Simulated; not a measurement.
# Rb (Im-3m): notebook

One crystal, Rb, is run at these levels: PBEsol; tasks: relaxation of cell and atoms.

All numbers are computed with an electronic-structure code; they aren't measurements. Logs are shortened: lines on timing, memory, paths and dates and some standing lists are left out, and cuts for length are marked.

### Step 1. The structure

Symmetry: Im-3m, No. 229, cubic system. The conventional cell has a = 5.605 Å, b = 5.605 Å, c = 5.605 Å, α = 90.00°, β = 90.00°, γ = 90.00°.

### Step 2. Relaxation of cell and atoms, PBEsol

The input, input.yaml:

```yaml
crystal:
  lattice:
    - [-2.8025, 2.8025, 2.8025]
    - [2.8025, -2.8025, 2.8025]
    - [2.8025, 2.8025, -2.8025]
  atoms:
    - { symbol: Rb, position: [0.0, 0.0, 0.0] }
hamiltonian:
  xc: pbesol
  pseudopotentials: { kind: paw }
kpoints:
  mp_grid: { grid: [7, 7, 7] }
scf:
  occupations: { method: fermi_dirac, width: 0.05 }
output:
  forces: true
  stress: true
  eigenvalues: true
  write_density: true
  write_potential: true
  elf: true
  volumetric_format: npy
relax:
  f_tol: 0.01
  max_steps: 40
  cell: { stress_tol: 0.05 }
```

Potentials or basis: built-in PAW.

Launch:

```
$ dft run input.yaml --threads 2 --pin off --max-ram 5632MiB --backend cpu --events-out ev --progress --plain --runs-dir out
```

What it wrote:

```text
Warning: RAYON_NUM_THREADS=2 ignored (pool sized by the plan → 2); use --threads N
Engine: dft, aarch64-unknown-linux-gnu
Pseudopotentials: kind: paw
Pseudopotential: Rb, paw, valence charge 9, recommended cutoff 420 eV (normal), Rb.paw
Functional definition: PBEsol
  exchange = pbesol_x
  correlation = pbesol_c
Crystal: 1 atoms, lattice volume = 88.043 Å³
Basis set: ecut = 420 eV, 1721 PW (Γ), exchange–correlation on 72×72×72 points (8 copies of the dense FFT grid, shifted against one another)
Bands: 9, of which v1, the nominal top of the filled ones, is band 5 counted from 1 (4 counted from 0)
Symmetry: 48 space group operations
Space group: Im-3m (ITA 229), of the structure as read, at distance tolerance 4.4e-5 Å
k-points: 20 of 343
Non-local potential: Rb, projectors of the file, l = 0: 3, l = 1: 2, l = 2: 2
PAW form: soft (Blöchl's): semilocal exchange-correlation on the pseudo side does not see the compensation charge
PAW frozen core: Rb, regenerated for the run's functional, and the local potential with it (the file was generated under x = pbe(κ = 0.804, μ = 0.2195149727645171), c = pbe(β = 0.06672455060314922))
PAW one-centre angular grid: Rb, 110 points (default); XC on 64 Gauss nodes
Initial density: superposition of atomic densities (neutral atoms: chi_scale 0, normalization atom), corrected by the library's trained network
Initial wavefunctions: pseudopotential atomic-orbital guess
Functional: x = pbesol(κ = 0.804, μ = 0.12345679012345678), c = pbesol(β = 0.046)
SCF iter   1: F=—  HF=-3216.997055 eV  |F-HF|=—  |Δ(HF+E_count)|=         —  Δρ=6.20e-4  dr2=1.24e-4  ethr=1.77e-3  ⟨swp⟩=7.2  Hψ=1505  notcnv=0
preconditioner: auto → none  [insulator: Δε(μ)=0.156 eV  Ē_g=3.595 eV  σ=0.050 eV  W_gap=0.62  n_scr=12 (ndim 8)  ℏωp=4.0 eV  f_vac=0.000  D(μ)=0.97/eV (n_scr^D=0)  ε∞_Penn≈2.2]
SCF iter   2: F=—  HF=-3216.998123 eV  |F-HF|=—  |Δ(HF+E_count)|=   1.07e-3  Δρ=2.45e-4  dr2=1.86e-5  ethr=1.38e-6  ⟨swp⟩=3.3  Hψ=486  notcnv=0
SCF iter   3: F=—  HF=-3216.998132 eV  |F-HF|=—  |Δ(HF+E_count)|=   8.80e-6  Δρ=5.10e-5  dr2=1.75e-6  ethr=2.07e-7  ⟨swp⟩=2.0  Hψ=274  notcnv=0
SCF iter   4: F=—  HF=-3216.998132 eV  |F-HF|=—  |Δ(HF+E_count)|=   1.53e-7  Δρ=2.02e-5  dr2=1.43e-7  ethr=1.94e-8  ⟨swp⟩=2.6  Hψ=278  notcnv=0
iter 5 did not close the SCF: its close was put off for the readings that it lacked (scf_convergence_deferred on its scf_iter line)
SCF iter   5: F=-3216.998132 eV  HF=-3216.998132 eV  |F-HF|=3.14e-9  |Δ(HF+E_count)|=   1.88e-7  Δρ=1.64e-6  dr2=2.45e-9  ethr=1.59e-9  ⟨swp⟩=2.2  Hψ=255  notcnv=0
SCF iter   6: F=-3216.998132 eV  HF=-3216.998132 eV  |F-HF|=1.09e-11  |Δ(HF+E_count)|=   4.07e-9  Δρ=2.11e-7  dr2=5.43e-11  ethr=2.73e-11  ⟨swp⟩=5.8  Hψ=1004  notcnv=0
SCF 1 converged in 6 iterations: F = -3216.998132 eV  dr2 = 5.43e-11
relax step   1: F+E_penalty+E_count = -3216.99813203 eV  Δ(F+E_penalty+E_count) = +0.000e0 eV  max|allowed force component| = 0.000e0 eV/Å  Δτ_max = 0.0000 Å  P = -0.063 GPa  Ω = 88.043 Å³  (6 SCF iters, dr2 threshold 1.00e-7 eV, accepted)
Crystal: 1 atoms, lattice volume = 87.867 Å³
Initial density: handed on by an earlier stage of this run
Initial wavefunctions: those handed on with the density
iter 1 solved again at ethr=2.16e-9 eV; its pass at ethr=3.10e-3 eV (dr2=1.95e-7 eV) is discarded
SCF iter   1: F=—  HF=-3216.998198 eV  |F-HF|=—  |Δ(HF+E_count)|=         —  Δρ=6.17e-6  dr2=8.39e-8  ethr=2.16e-9  ⟨swp⟩=3.0  Hψ=1730  notcnv=0
preconditioner: auto → none  [insulator: Δε(μ)=0.156 eV  Ē_g=3.599 eV  σ=0.050 eV  W_gap=0.62  n_scr=12 (ndim 8)  ℏωp=4.0 eV  f_vac=0.000  D(μ)=0.97/eV (n_scr^D=0)  ε∞_Penn≈2.2]
SCF iter   2: F=-3216.998198 eV  HF=-3216.998198 eV  |F-HF|=9.93e-9  |Δ(HF+E_count)|=   1.82e-8  Δρ=2.77e-6  dr2=9.33e-9  ethr=1.10e-10  ⟨swp⟩=6.8  Hψ=1097  notcnv=0
SCF 2 converged in 2 iterations: F = -3216.998198 eV  dr2 = 9.33e-9
relax step   2: F+E_penalty+E_count = -3216.99819847 eV  Δ(F+E_penalty+E_count) = -6.644e-5 eV  max|allowed force component| = 0.000e0 eV/Å  Δτ_max = 0.0000 Å  P = -0.057 GPa  Ω = 87.867 Å³  energy of the carried Pulay correction = +2.563e-7 eV  (2 SCF iters, dr2 threshold 9.86e-9 eV, accepted)
Crystal: 1 atoms, lattice volume = 86.051 Å³
iter 1 solved again at ethr=9.05e-8 eV; its pass at ethr=3.10e-3 eV (dr2=8.15e-6 eV) is discarded
SCF iter   1: F=—  HF=-3216.998528 eV  |F-HF|=—  |Δ(HF+E_count)|=         —  Δρ=6.72e-5  dr2=9.54e-6  ethr=9.05e-8  ⟨swp⟩=3.0  Hψ=1756  notcnv=0
preconditioner: auto → none  [insulator: Δε(μ)=0.156 eV  Ē_g=3.630 eV  σ=0.050 eV  W_gap=0.62  n_scr=12 (ndim 8)  ℏωp=4.0 eV  f_vac=0.000  D(μ)=0.96/eV (n_scr^D=0)  ε∞_Penn≈2.2]
SCF iter   2: F=—  HF=-3216.998522 eV  |F-HF|=—  |Δ(HF+E_count)|=   6.08e-6  Δρ=3.04e-5  dr2=1.08e-6  ethr=9.05e-8  ⟨swp⟩=2.6  Hψ=265  notcnv=0
SCF iter   3: F=—  HF=-3216.998521 eV  |F-HF|=—  |Δ(HF+E_count)|=   9.99e-7  Δρ=9.08e-6  dr2=6.23e-8  ethr=1.20e-8  ⟨swp⟩=1.6  Hψ=223  notcnv=0
SCF iter   4: F=-3216.998520 eV  HF=-3216.998520 eV  |F-HF|=3.18e-11  |Δ(HF+E_count)|=   6.23e-8  Δρ=6.23e-7  dr2=1.22e-10  ethr=9.14e-11  ⟨swp⟩=9.2  Hψ=1189  notcnv=0
SCF 3 converged in 4 iterations: F = -3216.998520 eV  dr2 = 1.22e-10
relax step   3: F+E_penalty+E_count = -3216.99852046 eV  Δ(F+E_penalty+E_count) = -3.220e-4 eV  max|allowed force component| = 0.000e0 eV/Å  Δτ_max = 0.0000 Å  P = +0.002 GPa  Ω = 86.051 Å³  energy of the carried Pulay correction = +2.924e-6 eV  (4 SCF iters, dr2 threshold 8.23e-9 eV, accepted)
Initial wavefunctions: pseudopotential atomic-orbital guess (no wavefunctions were taken with the density)
iter 1 solved again at ethr=1.38e-7 eV; its pass at ethr=3.10e-3 eV (dr2=1.24e-5 eV) is discarded
SCF iter   1: F=—  HF=-3216.998516 eV  |F-HF|=—  |Δ(HF+E_count)|=         —  Δρ=3.00e-6  dr2=8.42e-10  ethr=1.38e-7  ⟨swp⟩=3.6  Hψ=2115  notcnv=0
eigensolver tolerance schedule: the retry pair's looser diagonalisation over-reported the residual by 14770.16 of it (diagonalisation noise at 1.93 of the residual, at the tolerance the schedule requests for it); recorded, not acted on — ethr = c·dr2/N_el stays at c = 1.0e-1
SCF iter   2: F=—  HF=-3216.998518 eV  |F-HF|=—  |Δ(HF+E_count)|=   1.65e-6  Δρ=1.39e-6  dr2=2.36e-10  ethr=9.36e-12  ⟨swp⟩=3.5  Hψ=372  notcnv=0
SCF iter   3: F=—  HF=-3216.998518 eV  |F-HF|=—  |Δ(HF+E_count)|=  6.91e-10  Δρ=3.52e-7  dr2=6.23e-11  ethr=2.62e-12  ⟨swp⟩=2.0  Hψ=271  notcnv=0
SCF iter   4: F=-3216.998518 eV  HF=-3216.998518 eV  |F-HF|=4.55e-13  |Δ(HF+E_count)|=  1.18e-11  Δρ=1.31e-7  dr2=7.12e-12  ethr=1.00e-12  ⟨swp⟩=5.5  Hψ=1021  notcnv=0
SCF 4 converged in 4 iterations: F = -3216.998518 eV  dr2 = 7.12e-12
relax step   4: F+E_penalty+E_count = -3216.99851785 eV  Δ(F+E_penalty+E_count) = +2.611e-6 eV  max|allowed force component| = 0.000e0 eV/Å  Δτ_max = 0.0000 Å  P = +0.002 GPa  Ω = 86.051 Å³  stress off target by 1.93e-3 GPa  SCF on the basis re-selected at this cell (its energy is not comparable with the rows above)  (4 SCF iters)
basis re-selected at this cell: Δ(F+E_penalty+E_count) = +2.611e-6 eV, ΔP = -0.000 GPa vs the last step (what re-selecting the basis moved, of the pressure what is left beyond the Pulay correction that the steps carried, after the strain that the cell walked since its last selection, with what the two solves' SCF thresholds leave and, on support functions, any second-order correction that the steps lacked; it is no measure of the basis error at this ecutwfc). This SCF's stress stands 1.93e-3 GPa from its target on what of the cell is left free (relax.cell.stress_tol is 5.00e-2 GPa) and its largest allowed force component is 0.00e0 eV/Å (relax.f_tol is 1.00e-2 eV/Å): within both
SCF converged after 4 iterations
Free energy (F): -3216.998518 eV
Harris-Foulkes:  -3216.998518 eV  (|F-HF|=4.55e-13)
Internal energy: -3216.990696 eV  (E = F + TS)
E sigma→0 (E₀):  -3216.994607 eV
Entropy (-TS):   -0.007822 eV (-7.822 meV/atom)
Fermi energy:    2.102376 eV
--- Per-component energies (eV) ---
  E_band       = -116.870880
  E_kinetic    = 190.888977
  E_local      = -698.627754  (includes V_loc(G=0)·N_el)
  E_nonlocal   = 175.168491
  E_hartree    = 194.072399
  E_xc         = -127.783092
  E_vxc        = -134.310573  (∫ρ·V_xc dr)
  E_paw        = -2569.280428  (= ΣΔE_a)
  E_vpaw       = -38.134861  (= ΣTr[D̂ρ^β])
  E_aug_tail   = -0.000001  (compensation charges beyond the density's cutoff)
  E_ewald      = -381.552959
  E_core_change = 0.123671  (= ΣΔE_core)
  E_smearing   = -0.007822  (= −TS)
  E_closure    = -0.000000  (closes the sum)
  Σ components = -3216.998518   (vs F -3216.998518, Δ=0.00e0)
--- Forces (eV/Å), atoms counted from 1 ---
  atom   1  Rb    -0.00000000     0.00000000     0.00000000
  max |Σ_I F_I| component: 4.93e-32 eV/Å
--- Stress (GPa, compression-positive) ---
        0.001929      -0.000000      -0.000000
        0.000000       0.001929      -0.000000
       -0.000000       0.000000       0.001929
  P = ⅓ Tr σ = 0.0019 GPa (0.019 kbar)
--- Band table (eV; the first three rows and the last of 20) ---
  k-point 0: bands = ["-26.7138", "-10.7523", "-10.7523", "-10.7523", "0.0606", "5.8439", "5.8439", "5.8439", "6.8292"]
  k-point 1: bands = ["-26.7127", "-10.7749", "-10.7596", "-10.7523", "0.3121", "5.4058", "5.5328", "6.0799", "6.5497"]
  k-point 2: bands = ["-26.7104", "-10.8248", "-10.7761", "-10.7524", "1.0148", "4.3299", "5.0403", "6.6814", "6.7651"]
  k-point 19: bands = ["-26.7043", "-10.8352", "-10.8313", "-10.8313", "3.1850", "3.4299", "5.3011", "5.4209", "5.4209"]
--- Relaxed structure (3 steps of the walk, 3 accepted, 1 SCFs on fresh bases) ---
  F+E_penalty+E_count = -3216.99851785 eV   max|allowed force component| = 0.000e0 eV/Å   (the final SCF, on the basis selected at the relaxed cell)
  cell:  # Å, volume = 86.0510 Å³
    - [-2.781198054336278, 2.781198054336278, 2.781198054336278]
    - [2.781198054336278, -2.781198054336278, 2.781198054336278]
    - [2.781198054336278, 2.781198054336278, -2.781198054336278]
  atoms:
    - { symbol: Rb, position: [0.0, 0.0, 0.0] }
```

Run time: 2.9 s. Hardware: 2 threads of Arm Neoverse V1, shared host; peak memory 0.31 GiB.

Results:

```
Free energy                            : -3216.9985 eV
Relaxed volume                         : 86.05 Å³/atom
Relaxed cell                           : a = 4.817 Å, b = 4.817 Å, c = 4.817 Å, α = 109.47°, β = 109.47°, γ = 109.47°
Space group after relaxing (to 0.05 Å) : Im-3m (No. 229)
Energy gained by relaxing              : 0.4 meV/atom
Ionic steps                            : 4
Pressure after relaxing                : 0.0 GPa
Band gap on the k mesh                 : none (metal or under the smearing width)
```

The path:
| step | energy change (eV) | largest force (eV/Å) | volume (Å³) |
| --- | --- | --- | --- |
| 1 | 0.0000 | 0.0000 | 88.04 |
| 2 | -0.0001 | 0.0000 | 87.87 |
| 3 | -0.0004 | 0.0000 | 86.05 |
| 4 | -0.0004 | 0.0000 | 86.05 |

Final structure:
```xyz
1
Lattice="-2.7812 2.7812 2.7812 2.7812 -2.7812 2.7812 2.7812 2.7812 -2.7812" Properties=species:S:1:pos:R:3 pbc="T T T"
Rb    0.0000    0.0000    0.0000
```

Levels at points of the mesh, in eV from the Fermi level:
| k point | band 1 | band 2 | band 3 | band 4 | band 5 | band 6 | band 7 | band 8 | band 9 |
| --- | --- | --- | --- | --- | --- | --- | --- | --- | --- |
| (0.00, 0.00, 0.00) | -28.82 | -12.85 | -12.85 | -12.85 | -2.04 | 3.74 | 3.74 | 3.74 | 4.73 |

Caveat: the plane-wave basis is chosen anew once the cell has moved, so the energies of steps on either side of that aren't comparable; the PAW data sets come from PBE, with cores solved anew for the run's functional, which leaves a small shift of forces and pressure.

### Step 3. Relaxation of cell and atoms, PBEsol, target pressure 2 GPa, at which the enthalpy is minimised

Changes to input.yaml since step 2:

```diff
@@ -18,6 +18,2 @@
   eigenvalues: true
-  write_density: true
-  write_potential: true
-  elf: true
-  volumetric_format: npy
 relax:
@@ -25,2 +21,2 @@
   max_steps: 40
-  cell: { stress_tol: 0.05 }
+  cell: { stress_tol: 0.05, p_target: 2.0 }
```

Potentials or basis: built-in PAW.

Launch:

```
$ dft run input.yaml --threads 2 --pin off --max-ram 5632MiB --backend cpu --events-out ev --progress --plain --runs-dir out
```

Wall time 3.9 s (2 threads of Arm Neoverse V1, shared host); peak memory 0.31 GiB.

Results (log left out):

```
Free energy                                            : -3216.8780 eV
Relaxed volume                                         : 60.52 Å³/atom
Relaxed cell                                           : a = 4.284 Å, b = 4.284 Å, c = 4.284 Å, α = 109.47°, β = 109.47°, γ = 109.47°
Space group after relaxing (to 0.05 Å)                 : Im-3m (No. 229)
Energy change on relaxing (the enthalpy is what falls) : +120.2 meV/atom
Ionic steps                                            : 6
Pressure after relaxing                                : 2.0 GPa
Band gap on the k mesh                                 : none (metal or under the smearing width)
```

The path:
```csv
step,energy change (eV),largest force (eV/Å),volume (Å³)
1,0.0000,0.0000,88.04
2,0.0012,0.0000,82.37
3,0.0343,0.0000,70.66
4,0.1253,0.0000,60.11
5,0.1201,0.0000,60.52
6,0.1202,0.0000,60.52
```

Final structure:
```
Rb
1.0
    -2.47332    2.47332    2.47332
     2.47332   -2.47332    2.47332
     2.47332    2.47332   -2.47332
Rb
1
Direct
  0.00000 0.00000 0.00000
```

Levels at points of the mesh, in eV from the Fermi level:
```
           k point  band 1  band 2  band 3  band 4  band 5  band 6  band 7  band 8  band 9
(0.00, 0.00, 0.00)  -28.75  -12.70  -12.70  -12.70   -2.57    3.98    3.98    3.98    5.28
```

Caveat: the volume moved by over 15 %; the plane-wave basis is chosen anew once the cell has moved, so the energies of steps on either side of that aren't comparable; the PAW data sets come from PBE, with cores solved anew for the run's functional, which leaves a small shift of forces and pressure.

### Step 4. Relaxation of cell and atoms, PBEsol, target pressure 5 GPa, at which the enthalpy is minimised

Changes to input.yaml since step 3:

```diff
@@ -21,2 +21,2 @@
   max_steps: 40
-  cell: { stress_tol: 0.05, p_target: 2.0 }
+  cell: { stress_tol: 0.05, p_target: 5.0 }
```

Launch:

```
$ dft run input.yaml --threads 2 --pin off --max-ram 5632MiB --backend cpu --events-out ev --progress --plain --runs-dir out
```

It took 4.7 s on 2 threads of Arm Neoverse V1, shared host; peak memory 0.31 GiB.

Results (log left out):

- Free energy: -3216.6179 eV
- Relaxed volume: 47.83 Å³/atom
- Relaxed cell: a = 3.961 Å, b = 3.961 Å, c = 3.961 Å, α = 109.47°, β = 109.47°, γ = 109.47°
- Space group after relaxing (to 0.05 Å): Im-3m (No. 229)
- Energy change on relaxing (the enthalpy is what falls): +380.3 meV/atom
- Ionic steps: 7
- Pressure after relaxing: 5.0 GPa
- Band gap on the k mesh: none (metal or under the smearing width)

Step by step:
```
step  energy change (eV)  largest force (eV/Å)  volume (Å³)
   1              0.0000                0.0000        88.04
   2              0.0135                0.0000        75.78
   3              0.0757                0.0000        64.72
   4              0.2091                0.0000        54.79
   5              0.4303                0.0000        46.30
   6              0.3802                0.0000        47.83
   7              0.3803                0.0000        47.83
```

Final structure:
```yaml
crystal:
  lattice:
    - [-2.28669, 2.28669, 2.28669]
    - [2.28669, -2.28669, 2.28669]
    - [2.28669, 2.28669, -2.28669]
  atoms:
    - { symbol: Rb, position: [0.00000, 0.00000, 0.00000] }
```

Levels at points of the mesh, in eV from the Fermi level:
| k point | band 2 | band 3 | band 4 | band 5 | band 6 | band 7 |
| --- | --- | --- | --- | --- | --- | --- |
| (0.00, 0.00, 0.00) | -12.67 | -12.67 | -12.67 | -2.93 | 4.07 | 4.07 |

Caveat: the volume moved by over 15 %; the plane-wave basis is chosen anew once the cell has moved, so the energies of steps on either side of that aren't comparable; the PAW data sets come from PBE, with cores solved anew for the run's functional, which leaves a small shift of forces and pressure.

(Part 1 of 2 ends here.)
